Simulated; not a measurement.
Input and command of a plane-wave DFT calculation:

```yaml
crystal:
  lattice:
    - [1.6376071622, 0.9454729359, 5.3616252415]
    - [-1.6376071622, 0.9454729359, 5.3616252415]
    - [0.0, -1.8909458719, 5.3616252415]
  atoms:
    - { symbol: Zr, position: [0.501299, 0.501299, 0.501299] }
    - { symbol: Hf, position: [0.999043, 0.999043, 0.999043] }
    - { symbol: C, position: [0.252059, 0.252059, 0.252059] }
    - { symbol: "N", position: [0.7476, 0.7476, 0.7476] }
basis:
  ecutwfc: 500
kpoints:
  mp_grid: { grid: [18, 18, 18] }
hamiltonian:
  xc: r2scan
scf:
  occupations: { method: gaussian, width: 0.1 }
output:
  forces: true
  stress: true
  eigenvalues: true
relax:
  adjacent_minimum: "off"
  f_tol: 0.01
  max_steps: 80
  cell: { stress_tol: 0.05 }
```

```bash
dft run input.yaml --threads 1 --pin off --max-ram 2560MiB --backend cpu --events-out ev --progress --plain --runs-dir out
```

Processor: Arm Neoverse V1, 1 thread, on a host shared with other jobs.

Estimate time, memory and problem size.

About 29 min on 1 thread of Arm Neoverse V1 (shared host), peak memory 1.2 GiB. It solves 29 bands at 580 k points (the mesh reduced by symmetry) with about 1237 plane waves (on the last cell), in 53 SCF iterations over 7 ionic steps.
